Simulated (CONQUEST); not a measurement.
# GaN under changes of volume

One of the cells (11.444 Å³/atom); the others are scaled copies at fixed shape and fractional positions:

```
CELL_PARAMETERS angstrom
3.18693 0.00000 0.00000
0.00000 3.18693 0.00000
0.00000 0.00000 4.50700
ATOMIC_POSITIONS crystal
Ga 0.00000 0.00000 0.00000
Ga 0.50000 0.50000 0.50000
N 0.00000 0.50000 0.75000
N 0.50000 0.00000 0.25000
```

The cell is a database's computed one.

* Program: CONQUEST 1.3
* Functional: PBE
* Potentials or basis: PseudoDojo NC PBE, DZP, grid of 36 × 36 × 48 points
* k mesh: 8 × 8 × 6
* Occupations: fermi-dirac, width 0.05 eV
* Spin: no spin polarisation

```tsv
volume (Å³/atom)	energy over the lowest point (meV/atom)	pressure (GPa)	gap on the mesh (eV)
10.757	80.73	23.3	2.28
10.986	50.82	18.3	2.13
11.215	28.91	12.3	1.99
11.444	?	?	?
11.673	4.15	5.0	1.70
12.131	0.00	-1.9	1.44
```

Task: What does the run at 11.444 Å³/atom give?

Result: Energy over the lowest point 13.81 meV/atom; pressure 8.7 GPa; gap on the mesh 1.84 eV.

Worked out: A Birch-Murnaghan fit of order 3 (a polynomial in V^(-2/3)) to the other rows has its minimum at 12.01 Å³/atom with B0 = V·E''(V) = 151 GPa and B' = 6.6. It gives 13.57 meV/atom at 11.444 Å³/atom, against the run's 13.81, and -dE/dV = 8.5 GPa, against 8.7. A straight line through the other rows of the gap, of slope -7.01 eV per unit of ln V, gives 1.85 eV, against the run's 1.84.

Energies are extrapolated to zero smearing.

Caveats: the basis of atomic orbitals isn't converged, which shifts pressures, moduli and gaps; the run breaks the cell's symmetry a little (some runs).

A mesh can miss the band edges. Spin-orbit coupling on Ga is left out.

Time and hardware: 6 timed runs behind this (PBE equation of state) took 75 to 86 s of wall time each (median 84 s), on one thread of AMD EPYC 9R45 (Zen 5). Launch command: `Conquest`. The hosts were shared with other jobs.
